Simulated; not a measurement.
**HfZn$_{2}$, a database entry at a rescaled volume**

```yaml
crystal:
  lattice:
    - [0.00000, 3.62550, 3.62550]
    - [3.62550, 0.00000, 3.62550]
    - [3.62550, 3.62550, 0.00000]
  atoms:
    - { symbol: Hf, position: [0.00000, 0.00000, 0.00000] }
    - { symbol: Hf, position: [0.25000, 0.25000, 0.25000] }
    - { symbol: Zn, position: [0.62500, 0.62500, 0.62500] }
    - { symbol: Zn, position: [0.12500, 0.62500, 0.62500] }
    - { symbol: Zn, position: [0.62500, 0.62500, 0.12500] }
    - { symbol: Zn, position: [0.62500, 0.12500, 0.62500] }
```

The numbers come from plane-wave PAW DFT: PBE, no spin polarisation, 420 eV, 8×8×8 Γ-centred k points, fermi-dirac occupations (width 0.1 eV). Nothing was relaxed.

**Electronic structure.** It is a metal, with about 6.8 states/eV a cell as the mean within 0.25 eV of the Fermi level, mostly Hf d (77 %).
**Stress.** The pressure is 4.9 GPa (compression positive), so with the atoms held at these fractions the cell would first expand.
**Contacts.** Zn–Zn at 2.56 Å: least valence density 0.27 e/Å³ and ELF 0.28 there. Hf–Zn at 3.01 Å: least valence density 0.19 e/Å³ and ELF 0.27 there. Hf–Hf at 3.14 Å: least valence density 0.20 e/Å³ and ELF 0.29 there. These are pseudo-fields; inside the PAW spheres they differ from the all-electron ones.
**Formation energy.** -0.20 eV an atom against the elements' usual phases (free molecules for gases, crystals otherwise, with no correction for O₂ or N₂), so it is bound against them; other compounds may still compete. Relaxing would lower it.
**Charges.** Bader charges in e: Hf +1.01, Zn -0.51. In the mean Hf gives up most and Zn takes most.

Origin: a database entry at a rescaled volume. Caveats: many states at the Fermi level without spin polarisation, so a magnetic state may lie lower.

Cost: the run behind this (6 atoms in its input) took 50 s of wall time on one thread (processor not recorded). The program was a development build.
